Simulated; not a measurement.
**How settings move the results for NiH**

```yaml
crystal:
  lattice:
    - [0.00000, 1.83867, 1.83867]
    - [1.83867, 0.00000, 1.83867]
    - [1.83867, 1.83867, 0.00000]
  atoms:
    - { symbol: Ni, position: [0.00000, 0.00000, 0.00000] }
    - { symbol: H, position: [0.50000, 0.50000, 0.50000] }
```

Atom numbers follow the list: Ni1, H2.

The cell is the one relaxed in the Materials Project (mp-24719), not relaxed further here; entries there can be hypothetical.

Spin polarisation is left out, and whether a magnetic state lies lower isn't shown here.

Level of theory: DFT, LDA, PAW with the program's default frozen-core files, scalar-relativistic.

The runs use a Γ-centred 15×15×15 k mesh, Fermi–Dirac smearing of 0.05 eV, cutoff 420 eV, no spin polarisation; the PAW files were made with PBE, and the program remakes their frozen cores for this functional. One setting is then changed at a time.

| k mesh | free energy less the base's (meV/atom) | P (GPa) |
| --- | --- | --- |
| 15×15×15 (base) | 0.0 | -7.69 |
| 4×4×4 | 78.4 | -4.30 |
| 8×8×8 | 0.1 | -7.54 |
| 11×11×11 | 1.1 | -7.72 |
| 21×21×21 | -0.7 | -7.73 |

Run times: 5 timed runs behind this (inputs of 2 atoms) took 1.4 to 23 s of wall time each (median 1.8 s), on one thread of Arm Neoverse V1 (where recorded). Some hosts were shared with other jobs. The program was a development build.
